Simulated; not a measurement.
# What strain does to CH4 (I-43m)

A 5-atom cell of CH4 (I-43m) from a materials database, relaxed with r2SCAN+rVV10. Space group I-43m (No. 217), cubic; conventional cell a = 4.505 Å, 9.15 Å³ an atom. Around H lie 1 C at 1.09 Å; around C lie 4 H at 1.09 Å.

The axes x, y and z are those of this cell:
```
CELL_PARAMETERS angstrom
-2.25269 2.25269 2.25269
2.25269 -2.25269 2.25269
2.25269 2.25269 -2.25269
ATOMIC_POSITIONS crystal
H 0.00000 0.00000 0.72093
H 0.72093 0.00000 0.00000
H 0.00000 0.72093 0.00000
H 0.27907 0.27907 0.27907
C 0.00000 0.00000 0.00000
```

Unstrained: With PBE the gap is 7.946 eV and direct, at Γ. With r2SCAN the gap is 8.504 eV and direct, at Γ. HSE06 gives a direct gap of 9.461 eV at Γ. Meshes: PBE 8×8×8, r2SCAN 8×8×8, HSE06 4×4×4. Strains are changes of length per length. After each strain the atoms were relaxed again with r2SCAN+rVV10 in this cell and within any symmetry left, so distortions that break it or need a larger cell weren't tested; points keep the names that they have in the unstrained zone. The values are computed, spin-unpolarised, and not measurements.

Changes of the least gap in eV (an overlap counts as a negative gap):
```tsv
strain	volume change (%)	space group	PBE	r2SCAN	HSE06
uniaxial +3.45 % along x	+3.5	I-42m	-0.051	-0.041	-0.057
uniaxial +5.6 % along z	+5.6	I-42m	-0.083	-0.066	-0.092
uniaxial +2.16 % along y	+2.2	I-42m	-0.032	-0.026	-0.036
```

Uniaxial +3.45 % along x, other directions held. HSE06: the gap goes from 9.461 to 9.404 eV (-0.057 eV); with r2SCAN the top three valence levels at Γ, degenerate before, become 1+2 from the top over 20 meV. Stress change with PBE, compression positive: xx -0.20, yy -0.21, zz -0.21 GPa.

Uniaxial +5.6 % along z, other directions held. HSE06: the gap goes from 9.461 to 9.369 eV (-0.092 eV); with r2SCAN the top three valence levels at Γ, degenerate before, become 1+2 from the top over 33 meV. Stress change with PBE, compression positive: xx -0.33, yy -0.33, zz -0.31 GPa.

Uniaxial +2.16 % along y, other directions held. HSE06: the gap goes from 9.461 to 9.425 eV (-0.036 eV); with r2SCAN the top three valence levels at Γ, degenerate before, become 1+2 from the top over 12 meV. Stress change with PBE, compression positive: xx -0.14, yy -0.14, zz -0.14 GPa.

The meshes of the hybrids are coarse, so their gaps aren't converged to the digits shown.

The splittings at Γ are without spin-orbit coupling, which regroups them where it is of like size.

Wall-clock times with 5 atoms in the input: PBE single point (4 runs), 0.69 to 1.3 s each; r2SCAN single point (4 runs), 1.3 to 3 s each; HSE06 single point (4 runs), 5 to 7.9 s each. They ran on 4 threads of Arm Neoverse V1. Launch command: `dft run input.yaml --threads 4 --pin off --max-ram 4608MiB --backend cpu --events-out ev --progress --plain --runs-dir out`. The times give a sense of scale, and aren't a controlled comparison. The hosts were shared with other jobs. The program was a development build.
